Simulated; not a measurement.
BP:

```xyz
2
Lattice="0.1341 2.0075 1.9086 2.7605 -0.4429 2.4855 2.2123 2.0362 0.1054" Properties=species:S:1:pos:R:3 pbc="T T T"
B     2.3469    4.0296    2.0108
P     3.8297    2.7148    3.3777
```

The cell isn't the ideal one: cell sheared at random, sigma 0.1, atoms nudged by 0.01 Å.

Program: an electronic-structure code. Alike in all runs: task single point; level HSE06 form with a typed share of exact exchange; potentials or basis built-in PAW; no spin polarisation; cell sheared at random, sigma 0.1, atoms nudged by 0.01 Å; k mesh 6 × 4 × 6; cutoff (eV) 420; smearing fermi-dirac 0.05 eV; the mesh is coarse, so values aren't converged. Hardware: 1 × NVIDIA H100 80GB HBM3 with 2 threads of AMD EPYC 7R13 Processor (Zen 3) (shared host).

Order these runs on this cell by their wall time, lowest first.
A. screening (1/Å) 0.3
B. screening (1/Å) 0.2
C. screening (1/Å) 0.15

C (15 s), A (32 s), B (81 s).

Caveats: all runs use coarse meshes.
